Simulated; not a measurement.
All numbers below come from DFT PBE, scalar-relativistic, plane waves, PAW. All cells share a 420 eV cutoff and Γ-centred k meshes spaced at most about 0.3 Å⁻¹ (about 0.25 or finer for metals, 2π included). No spin polarisation in the final relaxations.

These are static total energies at zero pressure. Lower structures may exist.

Problem. Which of these relaxed structures of AlBW is the lowest in energy?
1.

Space group P-6m2 (No. 187). a = 3.097 Å, b = 3.097 Å, c = 9.381 Å, α = 90.00°, β = 90.00°, γ = 120.00°
```
atom  site  symmetry       x       y       z
  Al    2g       3m. 0.0000  0.0000  0.3686
   B    1e      -6m2  0.6667  0.3333  0.0000
   B    1d      -6m2  0.3333  0.6667  0.5000
   W    2h       3m. 0.3333  0.6667  0.1473
```

2.

Space group P4/mmm (No. 123). a = 3.087 Å, b = 3.087 Å, c = 4.152 Å, α = 90.00°, β = 90.00°, γ = 90.00°
```json
{"atom": "Al", "site": "1c", "symmetry": "4/mmm", "x": "0.5000", "y": "0.5000", "z": "0.0000"}
{"atom": "B", "site": "1d", "symmetry": "4/mmm", "x": "0.5000", "y": "0.5000", "z": "0.5000"}
{"atom": "W", "site": "1b", "symmetry": "4/mmm", "x": "0.0000", "y": "0.0000", "z": "0.5000"}
```

3.

Space group Cmcm (No. 63). a = 3.220 Å, b = 13.995 Å, c = 3.122 Å, α = 90.00°, β = 90.00°, γ = 90.00°
```
atom  site  symmetry       x       y       z
  Al    4c       m2m  0.0000  0.3001  0.2500
   B    4c       m2m  0.0000  0.4659  0.2500
   W    4c       m2m  0.5000  0.4099  0.7500
```

4.

Space group P6_3/mmc (No. 194). a = 3.638 Å, b = 3.638 Å, c = 8.229 Å, α = 90.00°, β = 90.00°, γ = 120.00°
| atom | site | symmetry | x | y | z |
| --- | --- | --- | --- | --- | --- |
| Al | 2a | -3m. | 0.0000 | 0.0000 | 0.0000 |
| B | 2b | -6m2 | 0.0000 | 0.0000 | 0.7500 |
| W | 2d | -6m2 | 0.3333 | 0.6667 | 0.7500 |

Solution. 3. It has space group Cmcm (No. 63); the next, 2, with space group P4/mmm (No. 123), lies 0.48 eV/atom higher. Counting B atoms around Al and W (those within 1.25 times the shortest such distance or 1.15 times the sum of covalent radii), the lowest has Al 1, W 6 and the next has Al 2, W 4. The lowest holds B–B chains (shortest 1.83 Å); in the next the shortest B–B distance is 3.09 Å.

These runs have no spin–orbit coupling, which can matter for W. The Cmcm cell at 11.7 Å³/atom was relaxed from a cell as deposited in COD. With atoms moved at random, Cmcm came back. Other cells relaxed within their symmetry can be saddle points. Some structure types and database cells were kept out of the candidates from the start, so a known form may be missing.

Run times: 4 of the runs behind this (PBE cell relaxation; inputs of 3 to 6 atoms) took 45 s to 2.3 min of wall time each, on one thread of AMD EPYC 7R43 (Zen 3). Launch command: `dft run input.yaml --threads 1 --pin off --max-ram 2560MiB --backend cpu --events-out ev --progress --plain --runs-dir out`. The hosts were shared, and the program was a development build.
